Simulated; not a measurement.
# ZrOs: single run

Input:

```yaml
crystal:
  lattice:
    - [3.2217193, 0.0, 0.0]
    - [0.0, 3.2217193, 0.0]
    - [0.0, 0.0, 3.2217193]
  atoms:
    - { symbol: Zr, position: [0.5, 0.5, 0.5] }
    - { symbol: Os, position: [0.0, 0.0, 0.0] }
  symmetry: { tolerance: 0.0003 }
kpoints:
  mp_grid: { grid: [6, 6, 6], shift: [0, 0, 0] }
magnetization:
  spin_polarized: false
scf:
  occupations: { method: fermi_dirac }
hamiltonian:
  pseudopotentials: { kind: paw }
  xc: rpbe
  hubbard: { sites: [{ species: Zr, l: d, u_eff: 1.0 }], double_counting: fll }
basis:
  ecutwfc: 500
output:
  forces: true
  stress: true
  eigenvalues: true
  write_density: true
  write_potential: true
  elf: true
  volumetric_format: npy
```

Launch command:

```bash
dft run input.yaml --threads 1 --pin off --max-ram 2560MiB --backend cpu --events-out ev --progress --plain --runs-dir out
```

Origin of the cell: a database entry, scaled a little.

The smearing width isn't typed, so it takes its default of 0.1 eV.

Output (shortened):

```
Zr: projections on atomic orbitals take those of the free atom [Ar 3d10] 4s2 4p6 4d2 5s2, of charge +0.00 (hamiltonian.pseudopotentials.projection_atoms); the dataset's partial waves leave at […]
Os: projections on atomic orbitals take those of the free atom [Kr 4d10 4f14] 5s2 5p6 5d6 6s2, of charge +0.00 (hamiltonian.pseudopotentials.projection_atoms); the dataset's partial waves lea […]
Pseudopotentials: kind: paw
Pseudopotential: Zr, paw, valence charge 12, recommended cutoff 420 eV (normal), Zr.paw
Pseudopotential: Os, paw, valence charge 16, recommended cutoff 420 eV (normal), Os.paw
Functional definition: RPBE
  exchange = rpbe_x(kappa = kappa, mu = beta*pi^2/3)
  correlation = pbe_c(beta = beta)
Crystal: 2 atoms, lattice volume = 33.440 Å³
Basis set: ecut = 500 eV, 847 PW (Γ), exchange–correlation on 48×48×48 points (8 copies of the dense FFT grid, shifted against one another)
Bands: 18, of which v1, the nominal top of the filled ones, is band 14 counted from 1 (13 counted from 0)
Symmetry: 48 space group operations
[… 8 lines left out …]
Initial density: superposition of atomic densities (chi_scale 0.1, normalization cell, long waves kept (reshape's long-wave potential 0.00 eV rms))
Functional: x = rpbe, c = pbe(β = 0.066725)
SCF iter   1: F=—  HF=-15589.217909 eV  Δρ=1.14e-1  dr2=6.66e0
SCF iter   2: F=—  HF=-15588.185839 eV  Δρ=2.80e-2  dr2=1.19e-1
SCF iter   3: F=—  HF=-15588.204169 eV  Δρ=1.49e-2  dr2=3.25e-2
SCF iter   4: F=—  HF=-15588.213772 eV  Δρ=2.12e-3  dr2=1.26e-3
SCF iter   5: F=—  HF=-15588.214189 eV  Δρ=3.17e-4  dr2=4.20e-5
SCF iter   6: F=—  HF=-15588.214190 eV  Δρ=4.22e-5  dr2=1.60e-7
SCF iter   7: F=-15588.214190 eV  HF=-15588.214190 eV  Δρ=5.96e-6  dr2=1.59e-8
SCF 1 converged in 7 iterations: F = -15588.214190 eV  dr2 = 1.59e-8
SCF converged after 7 iterations
Free energy (F): -15588.214190 eV
Harris-Foulkes:  -15588.214190 eV  (|F-HF|=1.20e-8)
Internal energy: -15588.185334 eV  (E = F + TS)
E sigma→0 (E₀):  -15588.199762 eV
Entropy (-TS):   -0.028856 eV (-14.428 meV/atom)
Fermi energy:    21.135956 eV
--- Per-component energies (eV) ---
  E_band       = -156.050916
  E_kinetic    = 902.350543
  E_local      = -1483.407439  (includes V_loc(G=0)·N_el)
  E_nonlocal   = 75.238146
  E_hartree    = 557.984136
  E_xc         = -431.570100
  E_vxc        = -478.404159  (∫ρ·V_xc dr)
  E_hubbard    = 1.073425  (on-site DFT+U / exact-exchange correction)
  E_vhub       = 0.575870  (the Hubbard potential's part of the band-sum identity)
  E_paw        = -11985.277462  (= ΣΔE_a)
  E_vpaw       = -288.376353  (= ΣTr[D̂ρ^β])
  E_aug_tail   = -0.000133  (compensation charges beyond the density's cutoff)
  E_ewald      = -3224.475065
  E_core_change = -0.101385  (= ΣΔE_core)
  E_smearing   = -0.028856  (= −TS)
  Σ components = -15588.214190   (vs F -15588.214190, Δ=0.00e0)
--- Forces (eV/Å), atoms counted from 1 ---
  atom   1  Zr     0.000000    -0.000000    -0.000000
  atom   2  Os    -0.000000     0.000000    -0.000000
  max |Σ_I F_I| component: 0.0 eV/Å
--- Stress (GPa, compression-positive) ---
       17.797784      -0.000000      -0.000000
        0.000000      17.797784       0.000000
        0.000000       0.000000      17.797784
  P = ⅓ Tr σ = 17.7978 GPa (177.978 kbar)
Occupation matrices written to <dir>
```

Caveats: forces of this functional can be a tenth off on datasets made under PBE; no moments, though an odd count or open d shells may carry them; no spin-orbit coupling, though heavy elements are present; the k mesh is coarse if the cell is a metal.

Time: 1.8 s on 1 thread of Intel(R) Xeon(R) 6975P-C (Granite Rapids) (shared host), peak memory 0.35 GiB, from the program's own first density.
